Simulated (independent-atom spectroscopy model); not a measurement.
Simulated survey. Each area is atoms × Dirac-Hartree-Slater cross section × dipole angular factor (unpolarised light) × TPP-2M mean free path, with flat transmission and tabulated elemental binding energies, so there are no chemical shifts. The TPP-2M gap parameter is set to 0, which shortens the paths if the solid is an insulator. Listed are full shells bound by more than 14 eV, with kinetic energy above 150 eV and area above 1 % of the strongest (a doublet is listed only if both partners pass the cuts on binding and kinetic energy, and then whole if its stronger partner passes 1 %); Auger lines and the 2s levels of N, O and F are left out, and shallow levels are bands in real solids. Conditions: photon energy 1486.7 eV, 45° between source and analyser; density 5.751 g/cm³.

Problem. Which composition gives this spectrum?

```
binding energy (eV)  relative intensity
               20.1                 7.3
               21.6                 3.8
               23.8                13.2
               26.9                 9.4
               38.9                 3.9
               92.6                10.0
              119.0                 3.7
              134.2                42.9
              136.0                29.4
              157.0               100.0
              159.3                 3.6
              162.3                78.4
              270.0                54.4
              280.3                28.0
              358.7                20.9
              440.1                80.0
              464.0                54.5
              678.8                31.7
              805.2                 9.0
              939.0                 6.7
```

In this model the signal per atom, relative to the largest, is 0.272 for the peak at 270.0, 1.00 for the peak at 157.0.

A. Sr₄Bi₃
B. Sr₂Bi
C. Sr₂Bi₃
D. SrBi₃

Solution. B. Assignments: 20.1 Sr 4p3/2, 21.6 Sr 4p1/2, 23.8 Bi 5d5/2, 26.9 Bi 5d3/2, 38.9 Sr 4s, 92.6 Bi 5p3/2, 119.0 Bi 5p1/2, 134.2 Sr 3d5/2, 136.0 Sr 3d3/2, 157.0 Bi 4f7/2, 159.3 Bi 5s, 162.3 Bi 4f5/2, 270.0 Sr 3p3/2, 280.3 Sr 3p1/2, 358.7 Sr 3s, 440.1 Bi 4d5/2, 464.0 Bi 4d3/2, 678.8 Bi 4p3/2, 805.2 Bi 4p1/2, 939.0 Bi 4s. Intensity over signal per atom gives Sr 54.4/0.272 ≈ 200, Bi 100.0/1.00 ≈ 100, in the ratio 2 : 1.
